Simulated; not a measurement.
# TiOs, one cell by several methods

```
CELL_PARAMETERS angstrom
3.20320 0.00000 0.00000
0.00000 3.20320 0.00000
0.00000 0.00000 3.08000
ATOMIC_POSITIONS crystal
Ti 0.50000 0.50000 0.50000
Os 0.00000 0.00000 0.00000
```

Atoms are numbered in the order listed.

The conventional cell has a = 3.203 Å, b = 3.203 Å, c = 3.080 Å, α = 90.00°, β = 90.00°, γ = 90.00°. Around Ti (atom 1) lie 8 Os at 2.74 Å and 2 Ti at 3.08 Å. Around Os (atom 2) lie 8 Ti at 2.74 Å and 2 Os at 3.08 Å.

The cell is COD entry 1537945, as deposited and not checked against the literature; nothing was relaxed. The listed cell was then made from it by scaling, straining or moving an atom.

No spin–orbit coupling, which matters for the heavy atoms here.

All numbers are computed: DFT, PBE, PAW with the program's default frozen-core files, scalar-relativistic; DFT, PBE, all-electron PAW with datasets made for the crystal, scalar-relativistic; DFT, PBE, all-electron LAPW, scalar-relativistic.

For PAW: a Γ-centred 13×13×13 k mesh, Fermi–Dirac smearing of 0.03 eV, cutoff 420 eV, no spin polarisation. The crystal-made all-electron datasets (AE datasets) take a cutoff of 460 eV at this cell. LAPW targets a basis error of 0.5 meV/atom. The runs share mesh, smearing and spin set-up. Plane-wave (PAW) pressures include the program's estimate of the Pulay term.

Stress and pressure are positive in compression.

The change that made this cell: x and y strained by +4 %, z held.

No spin–orbit coupling: at heavy atoms the gradients can be off by tens of per cent for that reason.

In a metal, gradients converge slowly with the k mesh: the values move by tens of per cent from one mesh to another, at times in sign, so only the comparison on one mesh counts.

| quantity | PAW | AE datasets | LAPW |
| --- | --- | --- | --- |
| pressure (GPa) | -13.62 | -13.62 | -13.62 |
| stress xx (GPa) | -17.36 | -17.36 | -17.36 |
| stress zz (GPa) | -6.14 | -6.14 | -6.14 |
| field gradient Vzz at Os2 (10²¹ V/m²) | -10.33 | -10.39 | – |

Timing: 3 timed runs behind this (inputs of 2 atoms) took 7.8 to 86 s of wall time each, on one thread (processor not recorded). Launch command: `dft run input.yaml --threads 1 --pin off --max-ram 2048MiB --backend cpu --events-out ev --progress --plain --runs-dir out`. The program was a development build.
